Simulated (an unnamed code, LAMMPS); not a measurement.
# Which site? a vacancy of O in glassy 67P2O5-33BaO (mol %) (128 atoms)

At which site of glassy 67P2O5-33BaO (mol %) (128 atoms) does a vacancy of O cost least, and what about the site decides it?

Method: Kohn-Sham DFT, PBE, PAW (set soft_2), plane waves, in the unnamed code.

### 1. The starting structure

The cell holds 128 atoms: 32 P, 8 Ba and 88 O. Cell: a = 12.435 Å, b = 12.435 Å, c = 12.435 Å, α = 90.0°, β = 90.0°, γ = 90.0°. 128 atoms (32 P, 8 Ba, 88 O) placed at random at 3.04 g/cm³, melted at 4000 K for 10 ps at fixed volume with the Morse and Coulomb pair potential with partial charges (Pedone, Malavasi, Menziani, Cormack and Segre, J. Phys. Chem. B 110, 11780 (2006)). Quenched from 4000 K to 300 K at 200 K/ps and fixed volume, held 10 ps at zero pressure, then minimised at fixed cell.

Limits known from the start: The quench rate of 200 K/ps far exceeds what a furnace or splat quench reaches, so expect more defects and frozen-in strain than in a real sample. The network of bonds at the start is that of the classical potential that made the cell, and needn't be the one that DFT or experiment would give. The Brillouin zone is sampled at Γ only, in a cell whose shortest periodic width is 12 Å. The levels lack spin–orbit coupling, which is large for the heavy elements here.

### 2. Single point at the start

A single point comes first, to see the forces before anything moves.

input.yaml

```yaml
crystal:
  lattice:
    - [12.43542, 0.0, 0.0]
    - [0.0, 12.43542, 0.0]
    - [0.0, 0.0, 12.43542]
  atoms:
    - { symbol: P, position: [0.58993, 0.35926, 0.61681] }
    - { symbol: P, position: [0.72448, 0.64306, 0.73917] }
    - { symbol: P, position: [0.21109, 0.76, 0.97239] }
    - { symbol: P, position: [0.81384, 0.27834, 0.55008] }
    - { symbol: P, position: [0.67001, 0.7095, 0.40284] }
    - { symbol: P, position: [0.46846, 0.84112, 0.66132] }
    - { symbol: P, position: [0.55015, 0.14557, 0.17227] }
    - { symbol: P, position: [0.2308, 0.30454, 0.4285] }
    - { symbol: P, position: [0.26676, 0.91118, 0.53282] }
    - { symbol: P, position: [0.03896, 0.82694, 0.58028] }
    - { symbol: P, position: [0.09984, 0.50844, 0.74545] }
    - { symbol: P, position: [0.98541, 0.444, 0.95564] }
    - { symbol: P, position: [0.18797, 0.54268, 0.08808] }
    - { symbol: P, position: [0.41582, 0.18961, 0.56158] }
    - { symbol: P, position: [0.36363, 0.86803, 0.30473] }
    - { symbol: P, position: [0.93113, 0.20247, 0.94074] }
    - { symbol: P, position: [0.42495, 0.69982, 0.85502] }
    - { symbol: P, position: [0.23823, 0.97486, 0.1133] }
    - { symbol: P, position: [0.04314, 0.77379, 0.32483] }
    - { symbol: P, position: [0.29912, 0.54305, 0.48276] }
    - { symbol: P, position: [0.31115, 0.20014, 0.20797] }
    - { symbol: P, position: [0.81247, 0.88578, 0.15541] }
    - { symbol: P, position: [0.29174, 0.33585, 0.9986] }
    - { symbol: P, position: [0.88485, 0.57996, 0.35618] }
    - { symbol: P, position: [0.9973, 0.0429, 0.11999] }
    - { symbol: P, position: [0.36561, 0.62607, 0.25596] }
    - { symbol: P, position: [0.52836, 0.60586, 0.57816] }
    - { symbol: P, position: [0.06674, 0.4253, 0.26978] }
    - { symbol: P, position: [0.00966, 0.80313, 0.83526] }
    - { symbol: P, position: [0.92606, 0.60086, 0.59807] }
    - { symbol: P, position: [0.58242, 0.92378, 0.06248] }
    - { symbol: P, position: [0.53017, 0.44989, 0.24039] }
    [... 90 atom lines left out ...]
    - { symbol: O, position: [0.9064, 0.55597, 0.48583] }
    - { symbol: O, position: [0.5995, 0.33446, 0.73418] }
    - { symbol: O, position: [0.62261, 0.63109, 0.66632] }
    - { symbol: O, position: [0.42971, 0.16176, 0.20409] }
    - { symbol: O, position: [0.81251, 0.20972, 0.96223] }
    - { symbol: O, position: [0.47067, 0.56271, 0.24196] }
kpoints:
  mp_grid: { grid: [1, 1, 1] }
hamiltonian:
  xc: pbe
scf:
  occupations: { method: fixed }
output:
  forces: true
```

Launch:

```bash
> dft run input.yaml --threads 8 --pin off --max-ram 15872MiB --backend cpu --events-out ev --progress --plain --runs-dir out
```

Output:

```text
[...]
Pseudopotentials: kind: paw
Pseudopotential: P, paw, valence charge 5, recommended cutoff 420 eV (normal), P.paw
Pseudopotential: Ba, paw, valence charge 10, recommended cutoff 420 eV (normal), Ba.paw
Pseudopotential: O, paw, valence charge 6, recommended cutoff 420 eV (normal), O.paw
[... 5 lines on functional and potentials left out ...]
Crystal: 128 atoms, lattice volume = 1923.009 Å³
Basis set: ecut = 420 eV, 37529 PW (Γ), exchange–correlation on 180×180×180 points (8 copies of the dense FFT grid, shifted against one another)
Bands: 512, of which v1, the nominal top of the filled ones, is band 384 counted from 1 (383 counted from 0)
Symmetry: 1 space group operations
Space group: P1 (ITA 1), of the structure as read, at distance tolerance 1.2e-4 Å
k-points: 1
[... 7 lines on functional and potentials left out ...]
Initial density: superposition of atomic densities (neutral atoms: chi_scale 0, normalization atom), corrected by the library's trained network
Initial wavefunctions: pseudopotential atomic-orbital guess
[...]
SCF iter   1: F=—  HF=-121753.850759 eV  |F-HF|=—  |Δ(HF+E_count)|=         —  Δρ=6.11e-3  dr2=1.05e0  ethr=1.77e-3  ⟨swp⟩=7.0  Hψ=1881  notcnv=0  defer=126
preconditioner: auto → Resta (q_TF=auto, 2.341 Å⁻¹)  ε∞=3.1  [insulator: Δε(μ)=2.138 eV  Ē_g=16.008 eV  n_scr=436 (ndim 8)  ℏωp=23.2 eV  f_vac=0.177  ε∞_Penn≈3.1]
SCF iter   2: F=—  HF=-121753.597748 eV  |F-HF|=—  |Δ(HF+E_count)|=   2.53e-1  Δρ=3.22e-3  dr2=2.17e-1  ethr=1.37e-4  ⟨swp⟩=3.0  Hψ=868  notcnv=0  defer=126
SCF iter   3: F=—  HF=-121753.550210 eV  |F-HF|=—  |Δ(HF+E_count)|=   4.75e-2  Δρ=1.30e-3  dr2=6.67e-2  ethr=2.82e-5  ⟨swp⟩=4.0  Hψ=718  notcnv=0  defer=118
automatic band count: iteration 3 solves 504 bands in place of 512: the levels show a gap, and the empty bands left out lie too high to hold charge; the band table lists the bands solved (type scf.n_extra_bands for more)
SCF iter   4: F=—  HF=-121753.530032 eV  |F-HF|=—  |Δ(HF+E_count)|=   2.02e-2  Δρ=5.50e-4  dr2=6.10e-3  ethr=8.68e-6  ⟨swp⟩=4.0  Hψ=719  notcnv=0  defer=118
SCF iter   5: F=—  HF=-121753.529474 eV  |F-HF|=—  |Δ(HF+E_count)|=   5.58e-4  Δρ=3.09e-4  dr2=1.57e-3  ethr=7.95e-7  ⟨swp⟩=3.0  Hψ=975  notcnv=0  defer=118
[...]
SCF iter  10: F=—  HF=-121753.533945 eV  |F-HF|=—  |Δ(HF+E_count)|=   1.93e-7  Δρ=2.73e-6  dr2=1.20e-7  ethr=1.30e-11  ⟨swp⟩=6.0  Hψ=1793  notcnv=0
SCF iter  11: F=-121753.533945 eV  HF=-121753.533945 eV  |F-HF|=6.59e-9  |Δ(HF+E_count)|=   8.29e-9  Δρ=7.12e-7  dr2=8.82e-9  ethr=1.30e-11  ⟨swp⟩=5.0  Hψ=1485  notcnv=0
SCF 1 converged in 11 iterations: F = -121753.533945 eV  dr2 = 8.82e-9
[...]
SCF converged after 11 iterations
Free energy (F): -121753.533945 eV
Harris-Foulkes:  -121753.533945 eV  (|F-HF|=6.59e-9)
Internal energy: -121753.533945 eV  (E = F + TS)
E sigma→0 (E₀):  -121753.533945 eV
Fermi energy:    5.033628 eV
--- Per-component energies (eV) ---
[...]
Σ components = -121753.533945   (vs F -121753.533945, Δ=0.00e0)
--- Forces (eV/Å), atoms counted from 1 ---
  atom   1  P      0.74019897    -0.70336842     1.58801867
  atom   2  P     -1.02631599     1.66549594     1.74776527
  atom   3  P      0.34268290     1.86425463    -0.61201466
  atom   4  P      2.67457847     0.18528960     1.00314251
[...]
atom 128  O     -0.84380489     5.18982000    -0.51972777
  max |Σ_I F_I| component: 2.97e-5 eV/Å
```

It took 16 s on 8 threads of Arm Neoverse V2, shared host; peak memory 2.7 GiB; 2.1 min of CPU time.

In the SCF lines HF is the Harris–Foulkes energy and dr2 the Hartree energy of the density residual, in eV; the loop may stop once dr2 is under the threshold and the program's other checks hold. Hψ counts applications of the Hamiltonian.

The r.m.s. force at the start is 1.3 eV/Å.

### 3. Relaxation

With the cell held, the atoms are moved downhill towards a nearby minimum.

input.yaml

```yaml
crystal:
  lattice:
    - [12.43542, 0.0, 0.0]
    - [0.0, 12.43542, 0.0]
    - [0.0, 0.0, 12.43542]
  atoms:
    [... the 128 atom lines of step 2 ...]
kpoints:
  mp_grid: { grid: [1, 1, 1] }
hamiltonian:
  xc: pbe
scf:
  occupations: { method: fixed }
output:
  forces: true
relax:
  f_tol: 0.05
  max_steps: 120
```

Output:

```text
[...]
Pseudopotentials: kind: paw
Pseudopotential: P, paw, valence charge 5, recommended cutoff 420 eV (normal), P.paw
Pseudopotential: Ba, paw, valence charge 10, recommended cutoff 420 eV (normal), Ba.paw
Pseudopotential: O, paw, valence charge 6, recommended cutoff 420 eV (normal), O.paw
[...]
Crystal: 128 atoms, lattice volume = 1923.009 Å³
Basis set: ecut = 420 eV, 37529 PW (Γ), exchange–correlation on 180×180×180 points (8 copies of the dense FFT grid, shifted against one another)
Bands: 512, of which v1, the nominal top of the filled ones, is band 384 counted from 1 (383 counted from 0)
Symmetry: 1 space group operations
Space group: P1 (ITA 1), of the structure as read, at distance tolerance 1.2e-4 Å
k-points: 1
[...]
Initial density: superposition of atomic densities (neutral atoms: chi_scale 0, normalization atom), corrected by the library's trained network
Initial wavefunctions: pseudopotential atomic-orbital guess
[...]
SCF iter   1: F=—  HF=-121753.850757 eV  |F-HF|=—  |Δ(HF+E_count)|=         —  Δρ=6.11e-3  dr2=1.05e0  ethr=1.77e-3  ⟨swp⟩=7.0  Hψ=1881  notcnv=0  defer=126
preconditioner: auto → Resta (q_TF=auto, 2.341 Å⁻¹)  ε∞=3.1  [insulator: Δε(μ)=2.138 eV  Ē_g=16.008 eV  n_scr=436 (ndim 8)  ℏωp=23.2 eV  f_vac=0.177  ε∞_Penn≈3.1]
SCF iter   2: F=—  HF=-121753.597764 eV  |F-HF|=—  |Δ(HF+E_count)|=   2.53e-1  Δρ=3.22e-3  dr2=2.17e-1  ethr=1.37e-4  ⟨swp⟩=3.0  Hψ=868  notcnv=0  defer=126
SCF iter   3: F=—  HF=-121753.550225 eV  |F-HF|=—  |Δ(HF+E_count)|=   4.75e-2  Δρ=1.30e-3  dr2=6.67e-2  ethr=2.82e-5  ⟨swp⟩=4.0  Hψ=718  notcnv=0  defer=118
automatic band count: iteration 3 solves 504 bands in place of 512: the levels show a gap, and the empty bands left out lie too high to hold charge; the band table lists the bands solved (type scf.n_extra_bands for more)
SCF iter   4: F=—  HF=-121753.530033 eV  |F-HF|=—  |Δ(HF+E_count)|=   2.02e-2  Δρ=5.50e-4  dr2=6.10e-3  ethr=8.68e-6  ⟨swp⟩=4.0  Hψ=719  notcnv=0  defer=118
SCF iter   5: F=—  HF=-121753.534010 eV  |F-HF|=—  |Δ(HF+E_count)|=   3.98e-3  Δρ=3.09e-4  dr2=1.57e-3  ethr=7.95e-7  ⟨swp⟩=3.0  Hψ=975  notcnv=0  defer=118
SCF iter   6: F=—  HF=-121753.533889 eV  |F-HF|=—  |Δ(HF+E_count)|=   1.21e-4  Δρ=8.60e-5  dr2=1.09e-4  ethr=2.04e-7  ⟨swp⟩=3.0  Hψ=852  notcnv=0  defer=118
SCF iter   7: F=-121753.533931 eV  HF=-121753.533940 eV  |F-HF|=8.76e-6  |Δ(HF+E_count)|=   5.07e-5  Δρ=4.21e-5  dr2=2.87e-5  ethr=8.14e-9  ⟨swp⟩=4.0  Hψ=1848  notcnv=0
SCF 1 converged in 7 iterations: F = -121753.533931 eV  dr2 = 2.87e-5
[...]
relax step   5: F+E_penalty+E_count = -121766.15336696 eV  Δ(F+E_penalty+E_count) = -1.543e0 eV  max|allowed force component| = 6.165e-1 eV/Å  Δτ_max = 0.1926 Å  (7 SCF iters, dr2 threshold 1.00e-4 eV, accepted)
relax step  10: F+E_penalty+E_count = -121769.32011792 eV  Δ(F+E_penalty+E_count) = -3.681e-1 eV  max|allowed force component| = 5.272e-1 eV/Å  Δτ_max = 0.1931 Å  (6 SCF iters, dr2 threshold 1.00e-4 eV, accepted)
relax step  15: F+E_penalty+E_count = -121771.00742192 eV  Δ(F+E_penalty+E_count) = -3.038e-1 eV  max|allowed force component| = 7.676e-1 eV/Å  Δτ_max = 0.1941 Å  (6 SCF iters, dr2 threshold 1.00e-4 eV, accepted)
relax step  20: F+E_penalty+E_count = -121771.87383712 eV  Δ(F+E_penalty+E_count) = -1.180e-1 eV  max|allowed force component| = 3.585e-1 eV/Å  Δτ_max = 0.1943 Å  (6 SCF iters, dr2 threshold 7.02e-5 eV, accepted)
relax step  25: F+E_penalty+E_count = -121772.46898028 eV  Δ(F+E_penalty+E_count) = -1.244e-1 eV  max|allowed force component| = 5.914e-1 eV/Å  Δτ_max = 0.1953 Å  (6 SCF iters, dr2 threshold 1.00e-4 eV, accepted)
relax step  30: F+E_penalty+E_count = -121772.89172536 eV  Δ(F+E_penalty+E_count) = -4.987e-2 eV  max|allowed force component| = 3.065e-1 eV/Å  Δτ_max = 0.0558 Å  (6 SCF iters, dr2 threshold 4.19e-5 eV, accepted)
[...]
relax step  50: F+E_penalty+E_count = -121773.32702993 eV  Δ(F+E_penalty+E_count) = -1.618e-2 eV  max|allowed force component| = 4.334e-1 eV/Å  Δτ_max = 0.1950 Å  (7 SCF iters, dr2 threshold 2.83e-5 eV, accepted)
relax step  55: F+E_penalty+E_count = -121773.55646808 eV  Δ(F+E_penalty+E_count) = -1.501e-2 eV  max|allowed force component| = 3.681e-1 eV/Å  Δτ_max = 0.2000 Å  (6 SCF iters, dr2 threshold 1.00e-4 eV, accepted)
relax step  60: F+E_penalty+E_count = -121773.67502720 eV  Δ(F+E_penalty+E_count) = -1.941e-2 eV  max|allowed force component| = 2.805e-1 eV/Å  Δτ_max = 0.1463 Å  (7 SCF iters, dr2 threshold 7.90e-6 eV, accepted)
relax step  65: F+E_penalty+E_count = -121773.79147334 eV  Δ(F+E_penalty+E_count) = -1.613e-2 eV  max|allowed force component| = 2.010e-1 eV/Å  Δτ_max = 0.0523 Å  (6 SCF iters, dr2 threshold 1.61e-5 eV, accepted)
relax step  67: F+E_penalty+E_count = -121773.75341424 eV  Δ(F+E_penalty+E_count) = +5.005e-2 eV  max|allowed force component| = 5.689e-1 eV/Å  Δτ_max = 0.2000 Å  (7 SCF iters, dr2 threshold 2.32e-5 eV, rejected (line search))
[...]
Step cancelled. What follows is not a result of the run: it is the report of the last solve that finished, which converged after 7 SCF iterations.
Free energy (F): -121773.753414 eV
Harris-Foulkes:  -121773.753410 eV  (|F-HF|=4.05e-6)
Internal energy: -121773.753414 eV  (E = F + TS)
E sigma→0 (E₀):  -121773.753414 eV
Fermi energy:    3.515281 eV
--- Per-component energies (eV) ---
[...]
Σ components = -121773.753414   (vs F -121773.753414, Δ=0.00e0)
--- Forces (eV/Å), atoms counted from 1 ---
  atom   1  P      0.24155336    -0.01956942    -0.11924057
  atom   2  P      0.03242604     0.15262605    -0.07852462
  atom   3  P      0.03514499    -0.10803348     0.05659477
  atom   4  P      0.02690605     0.07417779    -0.56891184
[...]
atom 128  O      0.07326413    -0.05440247    -0.02908576
  max |Σ_I F_I| component: 2.21e-3 eV/Å
End of that report.
Error: SIGTERM received: cancelled by the caller after 5 completed SCF iterations
```

Elapsed: 12 min, on 8 threads; peak memory 2.7 GiB; 1.5 h of CPU time.

The relaxation was stopped at its limit after 66 steps, 20.3 eV below its start, with a largest force component of 0.22 eV/Å.

(Part 1 of 3 ends here.)

[Logs are printed without paths, hosts, clocks, repeated set-up lines and the standing remarks that a program may print on its own settings, such as how far it seeks lower states.]

[Hosts, paths, dates, database ids (printed as entryN), source tags and the programs' standing remarks are cut or masked in the printed files.]
